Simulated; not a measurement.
# Ideal shear of a crystal plane in AlGaAs$_{2}$

These are results of an electronic-structure code, DFT PBEsol, scalar-relativistic, plane waves, PAW, not measurements. Cutoff 420 eV, Γ-centred 8×8×2 k-points, Gaussian smearing of 0.05 eV. No spin polarisation. Energies are free energies at this smearing, counted from the undisturbed cell; pressure is positive in compression.

The starting cell (relaxed at this level; it needn't be the usual structure):

```xyz
12
Lattice="-4.0085 0.0000 0.0000 -2.0043 -3.4715 0.0000 0.0000 0.0000 19.6329" Properties=species:S:1:pos:R:3 pbc="T T T"
Al   -4.0085   -2.3143   18.4040
Al    0.0000    0.0000   11.8597
Al   -2.0043   -1.1572    5.3154
Ga   -4.0085   -2.3143    8.5947
Ga    0.0000    0.0000    2.0503
Ga   -2.0043   -1.1572   15.1390
As   -4.0085   -2.3143    1.2297
As    0.0000    0.0000   14.3183
As   -2.0043   -1.1572    7.7740
As   -4.0085   -2.3143   11.0480
As    0.0000    0.0000    4.5037
As   -2.0043   -1.1572   17.5923
```

The cut lies on the cell's a–b face, a (0 0 -1) plane (indices in the standard cell, whose axes needn't be the Cartesian ones shown) of area 13.92 Å², between layers 2.46 Å apart. Vector c is tilted by f times 1·a + 1·b (length 6.943 Å) with the atoms' Cartesian places fixed: one unrelaxed fault a cell. The traction is dγ/du, the slope of γ against the slip u in Å.

| f | γ (mJ/m²) | traction (GPa) |
| --- | --- | --- |
| 0.0000 | 0 | 0.0 |
| 0.0833 | 133 | 4.7 |
| 0.1667 | 532 | 8.5 |
| 0.2500 | 995 | 6.1 |
| 0.3333 | 1164 | 0.0 |
| 0.4167 | 1102 | -1.0 |
| 0.5000 | 1143 | 2.8 |
| 0.5833 | 1411 | 5.8 |
| 0.6667 | 1643 | 0.0 |
| 0.7500 | 1302 | -10.5 |
| 0.8333 | 634 | -11.0 |
| 0.9167 | 147 | -5.4 |

Question: Read off the first barrier and the stress needed to climb it, and compare with Frenkel's sinusoid.

Answer: The first sampled maximum lies at f = 0.333, a slip of 2.31 Å, with γ ≈ 1164 mJ/m², which stands in for the unstable fault energy γ_us, and the steepest sampled slope before it is 8.5 GPa. A sinusoid γ = γ_us sin²(πu/λ) with its maximum there has λ = 4.63 Å and a largest slope πγ_us/λ = 7.9 GPa (1 mJ/m² per Å = 0.01 GPa). The stand-in is too high: a rotation axis of order three or more passes through this point, so the curvature is the same in every direction of the plane and the point is a peak of the γ-surface, which slip goes round.

Question: Is there a metastable fault on this line?

Answer: The samples dip to a local minimum of 1102 mJ/m² at f = 0.417. It lies off the rotation axes, between two maxima that lie on them, so it is most likely the pass between two peaks of the γ-surface: a saddle for slip across the line, a better estimate of γ_us, and no metastable fault.

The cut is rigid; relaxing the faces lowers these energies and usually the stresses.

The gap closes along the scan, which can put kinks into the curve.

Cost: 12 runs of about 7.3 core-minutes in all, on Intel Xeon 6975P-C (Granite Rapids) (shared hosts).